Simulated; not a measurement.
CdAg: settings compared

Input:

```yaml
crystal:
  lattice:
    - [3.308981, 0.0, 0.0]
    - [0.0, 3.308981, 0.0]
    - [0.0, 0.0, 3.308981]
  atoms:
    - { symbol: Ag, position: [0.0, 0.0, 0.0] }
    - { symbol: Cd, position: [0.5, 0.5, 0.5] }
  symmetry: { tolerance: 0.0003 }
kpoints:
  mp_grid: { grid: [5, 5, 5], shift: [0, 0, 0] }
magnetization:
  spin_polarized: false
scf:
  occupations: { method: fermi_dirac }
hamiltonian:
  pseudopotentials: { kind: paw }
  xc: pbe
basis:
  ecutwfc: 420
output:
  forces: true
  stress: true
  eigenvalues: true
relax:
  max_steps: 40
  cell: {}
```

The command:

```bash
dft run input.yaml --threads 1 --pin off --max-ram 2560MiB --backend cpu --events-out ev --progress --plain --runs-dir out
```

Origin of the cell: a database entry, scaled a little.

The smearing width isn't typed, so it takes its default of 0.1 eV.

Output of this run (shortened):

```
Pseudopotentials: kind: paw
Pseudopotential: Ag, paw, valence charge 19, recommended cutoff 420 eV (normal), Ag.paw
Pseudopotential: Cd, paw, valence charge 20, recommended cutoff 420 eV (normal), Cd.paw
Functional definition: PBE
  exchange = pbe_x(kappa = kappa, mu = beta*pi^2/3)
  correlation = pbe_c(beta = beta)
Crystal: 2 atoms, lattice volume = 36.231 Å³
Basis set: ecut = 420 eV, 739 PW (Γ), exchange–correlation on 48×48×48 points (8 copies of the dense FFT grid, shifted against one another)
Bands: 24, of which v1, the nominal top of the filled ones, is band 20 counted from 1 (19 counted from 0)
Symmetry: 48 space group operations
Space group: Pm-3m (ITA 221), of the structure as read, at distance tolerance 9.9e-4 Å
k-points: 10 of 125
[… 4 lines left out …]
Initial density: superposition of atomic densities (neutral atoms: chi_scale 0, normalization atom), corrected by the library's trained network
Functional: x = pbe(κ = 0.804, μ = 0.219515), c = pbe(β = 0.066725)
SCF iter   1: F=—  HF=-15845.115774 eV  Δρ=2.73e-3  dr2=2.79e-3
SCF iter   2: F=—  HF=-15845.115868 eV  Δρ=1.24e-3  dr2=3.76e-4
SCF iter   3: F=—  HF=-15845.115881 eV  Δρ=5.56e-4  dr2=8.66e-5
SCF iter   4: F=—  HF=-15845.115948 eV  Δρ=1.05e-4  dr2=2.60e-6
SCF iter   5: F=—  HF=-15845.115949 eV  Δρ=2.80e-5  dr2=1.56e-7
SCF iter   6: F=-15845.115949 eV  HF=-15845.115949 eV  Δρ=7.42e-6  dr2=1.14e-8
relax step   1: F+E_penalty+E_count = -15845.115949 eV  Δ(F+E_penalty+E_count) = +0.000e0 eV  max|allowed force component| = 0.0 eV/Å  Δτ_max = 0.0000 Å  P = +6.659 GPa  Ω = 36.231 Å³  (6 SCF […]
relax step   2: F+E_penalty+E_count = -15845.128417 eV  Δ(F+E_penalty+E_count) = -1.247e-2 eV  max|allowed force component| = 0.0 eV/Å  Δτ_max = 0.0000 Å  P = -4.165 GPa  Ω = 41.681 Å³  energ […]
relax step   3: F+E_penalty+E_count = -15845.166116 eV  Δ(F+E_penalty+E_count) = -3.770e-2 eV  max|allowed force component| = 0.0 eV/Å  Δτ_max = 0.0000 Å  P = -0.792 GPa  Ω = 39.401 Å³  energ […]
relax step   4: F+E_penalty+E_count = -15845.167365 eV  Δ(F+E_penalty+E_count) = -1.249e-3 eV  max|allowed force component| = 0.0 eV/Å  Δτ_max = 0.0000 Å  P = +0.136 GPa  Ω = 38.901 Å³  energ […]
relax step   5: F+E_penalty+E_count = -15845.167367 eV  Δ(F+E_penalty+E_count) = -1.426e-6 eV  max|allowed force component| = 0.0 eV/Å  Δτ_max = 0.0000 Å  P = +0.004 GPa  Ω = 38.970 Å³  energ […]
relax step   6: F+E_penalty+E_count = -15845.168359 eV  Δ(F+E_penalty+E_count) = -9.919e-4 eV  max|allowed force component| = 0.0 eV/Å  Δτ_max = 0.0000 Å  P = -0.022 GPa  Ω = 38.970 Å³  stress off target by 2.25e-2 GPa […]
SCF 6 converged in 6 iterations: F = -15845.168359 eV  dr2 = 8.17e-12
basis re-selected at this cell: Δ(F+E_penalty+E_count) = -9.919e-4 eV, ΔP = -0.026 GPa vs the last step (what re-selecting the basis moved, of the pressure what is left beyond the Pulay corre […]
SCF converged after 6 iterations
Free energy (F): -15845.168359 eV
Harris-Foulkes:  -15845.168359 eV  (|F-HF|=0.00e0)
Internal energy: -15845.155905 eV  (E = F + TS)
E sigma→0 (E₀):  -15845.162132 eV
Entropy (-TS):   -0.012453 eV (-6.227 meV/atom)
Fermi energy:    15.725327 eV
--- Per-component energies (eV) ---
  E_band       = -641.206003
  E_kinetic    = 1031.437077
  E_local      = -5148.212354  (includes V_loc(G=0)·N_el)
  E_nonlocal   = 112.082834
  E_hartree    = 2385.050220
  E_xc         = -361.952421
  E_vxc        = -457.021272  (∫ρ·V_xc dr)
  E_paw        = -7983.972969  (= ΣΔE_a)
  E_vpaw       = -949.592872  (= ΣTr[D̂ρ^β])
  E_aug_tail   = 0.000333  (compensation charges beyond the density's cutoff)
  E_ewald      = -5879.588625
  E_smearing   = -0.012453  (= −TS)
  Σ components = -15845.168359   (vs F -15845.168359, Δ=0.00e0)
--- Forces (eV/Å), atoms counted from 1 ---
  atom   1  Ag    -0.000000    -0.000000     0.000000
  atom   2  Cd     0.000000     0.000000    -0.000000
  max |Σ_I F_I| component: 0.0 eV/Å
--- Stress (GPa, compression-positive) ---
       -0.022463       0.000000       0.000000
        0.000000      -0.022463       0.000000
        0.000000       0.000000      -0.022463
  P = ⅓ Tr σ = -0.0225 GPa (-0.225 kbar)
--- Relaxed structure (5 steps of the walk, 5 accepted, 1 SCFs on fresh bases) ---
  F+E_penalty+E_count = -15845.168359 eV   max|allowed force component| = 0.0 eV/Å   (the final SCF, on the basis selected at the relaxed cell)
  cell:  # Å, volume = 38.9701 Å³
    - [3.390343, 0.0, 0.0]
    - [0.0, 3.390343, 0.0]
    - [0.0, 0.0, 3.390343]
  atoms:
    - { symbol: Ag, position: [0.0, 0.0, 0.0] }
    - { symbol: Cd, position: [0.5, 0.5, 0.5] }
```

The same input was run again with these changes:

1. `crystal.symmetry` { tolerance: 0.0003 } → { detect: false }
2. `scf.occupations.method` fermi_dirac → methfessel_paxton; `scf.occupations.width` default → 0.005
3. `scf.eigensolver.kind` default → davidson; `basis.ecutwfc` 420 → "250 eV"
4. `relax.f_tol` default → 0.005; `relax.max_displacement` default → 0.05; `scf.lower_state_search` default → "off"

```csv
run,end,SCF iterations,volume (Å³/atom),max force component (eV/Å),gap on mesh (eV),moment (μB),ΔE(σ→0) (meV/atom)
base,converged,34,19.49,0.000,none,–,0
1,converged,29,19.48,0.000,none,–,0.00
2,converged,34,19.50,0.000,none,–,1.61
3,relaxation steps ran out,189,–,–,–,–,–
4,converged,31,19.49,0.000,none,–,0.00
```

Energies are compared only where functional, datasets, charge and starting cell are the same.

Caveats of the base run: no moments, though an odd count or open d shells may carry them; the k mesh is coarse if the cell is a metal; the relaxation held the start's symmetry, so the end may be a saddle point.

Run 1: the displaced walk ended near the symmetry of the start; the program displaced the start to leave a saddle point.

The base run ran for 5 s on 1 thread of Arm Neoverse V1, with other jobs on the host, peak memory 0.29 GiB, from the program's own first density.
